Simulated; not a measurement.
# LuB2C — electrostatic potentials at the B nuclei

Cell: a computed structure from the Materials Project (it need not be an observed phase), atoms as given.

Space group Pbam (No. 55); a = 6.6553, b = 6.7735, c = 3.5765 Å.

| site | Wyckoff | site symmetry | x | y | z |
| --- | --- | --- | --- | --- | --- |
| Lu | 4h | ..m | 0.8110 | 0.1936 | 0.5000 |
| B5 | 4g | ..m | 0.5965 | 0.4073 | 0.0000 |
| B9 | 4g | ..m | 0.8469 | 0.4676 | 0.0000 |
| C | 4g | ..m | 0.5412 | 0.1784 | 0.0000 |

One atom of each set is listed.

Level of theory: DFT, r2SCAN, plane waves and PAW (field gradients read without the response of the frozen cores, which leaves them typically 4 to 6 % off), scalar-relativistic, 500 eV cutoff, Γ-centred 5×5×9 k-points, Fermi–Dirac smearing 0.05 eV.

The potential at a nucleus is that of all electrons and the other nuclei. A higher potential binds the core electrons more strongly, so differences between sites of one element are the initial-state part of core-level shifts.

(1) Rank the B sites by the potential at the nucleus, lowest first, and give each against the lowest.
A. B5: 1 C at 1.59 Å, 2 B at 1.72–1.80 Å; also 6 Lu at 2.70–2.71 Å
B. B9: 2 C at 1.61–1.63 Å, 1 B at 1.72 Å; also 4 Lu at 2.58–2.59 Å

## Answers

(1) A (0.00 V), B (0.21 V).

The run behind this (16 atoms in its input) took 67 s of wall time on one thread of AMD EPYC 9R14 (Zen 4), with a peak memory of 1.1 GiB. Launch command: `dft run input.yaml --threads 1 --pin off --max-ram 3072MiB --backend cpu --events-out ev --progress --plain --runs-dir out`. The host was shared, so the time is rough. The program was a development build.
